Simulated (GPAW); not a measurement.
## SnS in GPAW: the effect of functional

The system is SnS.

```xyz
2
Lattice="0.0000 3.2651 3.2651 3.2651 0.0000 3.2651 3.2651 3.2651 0.0000" Properties=species:S:1:pos:R:3 pbc="T T T"
Sn    0.0000    0.0000    0.0000
S     1.6326    1.6326    1.6326
```

Measurements of this composition are mostly on another form, of space group No. 62.

Alike in all runs:

* Program: GPAW 26.7.0
* Task: dielectric tensor
* Cutoff: 450 eV
* Basis: pw
* k mesh: 6 × 6 × 6
* Occupations: fermi-dirac, width 0.001 eV
* Spin: no spin polarisation

```tsv
functional	potentials or basis	gap on the mesh (eV)	dielectric constant (mean)
RPBE	the program's PAW data sets (release 1.2.1) made for this functional	0.43	8.38
LDA	the program's PAW data sets (release 1.2.1) made for this functional	?	?
AM05	PAW data sets generated in the run's folder for this functional	0.33	9.04
PBEsol	PAW data sets generated in the run's folder for this functional	0.23	9.79
PBE	GPAW PAW data sets (gpaw-data 1.2.1)	0.31	9.09
```

What does the run with functional LDA give?

gap on the mesh 0.19 eV; dielectric constant 10.19 mean.

Caveats: the gap is small at this level, which inflates the dielectric constant; the long-wavelength limit can be off by a per cent or two; spin-orbit coupling is left out, which moves the levels of the heavy elements.

A k mesh can miss the band edges.

Run times: 5 timed runs behind this (inputs of 2 atoms) needed 3.3 to 8.1 min of wall time each (median 3.3 min), on one thread of Arm Neoverse V2 or Intel Xeon at 2.5 GHz (Skylake/Cascade Lake). The hosts were shared with other jobs.
